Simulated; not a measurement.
AgI: the effect of functional

The system is AgI.

```xyz
2
Lattice="0.0000 3.3000 3.3000 3.3000 0.0000 3.3000 3.3000 3.3000 0.0000" Properties=species:S:1:pos:R:3 pbc="T T T"
I     4.9500    4.9500    4.9500
Ag    0.0000    0.0000    0.0000
```

Measurements of this composition are mostly on another form, of space group No. 229.

The cell isn't the ideal one: volume scaled by 1.06.

Alike in all runs:

| Item | Value |
| --- | --- |
| Program | unnamed code |
| Task | single point |
| Potentials or basis | built-in PAW |
| k mesh | 7 × 7 × 7 |
| Occupations | fermi-dirac, width 0.05 eV |
| Spin | no spin polarisation |

Task: One run gave: gap on the mesh 1.21 eV; pressure -2.0 GPa. Which functional did it use?
A. LDA
B. r2SCAN
C. PBEsol

Result: C.

```csv
functional,cutoff,gap on the mesh (eV),pressure (GPa)
LDA,420 eV (not typed: the program's choice for these potentials),1.06,-3.5
PBEsol,420 eV (not typed: the program's choice for these potentials),1.21,-2.0
r2SCAN,500 eV (not typed: the program's choice for these potentials),1.82,-0.3
```

Caveats: odd divisions of the mesh miss points on the zone boundary, where band edges often lie, so the gap on the mesh can be too wide; spin-orbit coupling is left out, which moves the levels of the heavy elements; the PAW data sets come from PBE, with cores solved anew for the run's functional, which leaves a small shift of forces and pressure.

Runs at the PBE level aren't shown here.

Wall time of the runs with 2 atoms in the input: PBEsol single point, 3.7 s; LDA single point, 11 s; r2SCAN single point, 14 s. They ran on 2 threads of Intel Xeon at 2.5 GHz (Skylake/Cascade Lake). Launch command: `dft run input.yaml --threads 2 --pin off --max-ram 5632MiB --backend cpu --events-out ev --progress --plain --runs-dir out`. The times give a sense of scale, and aren't a controlled comparison. The hosts were shared, and the program was a development build.
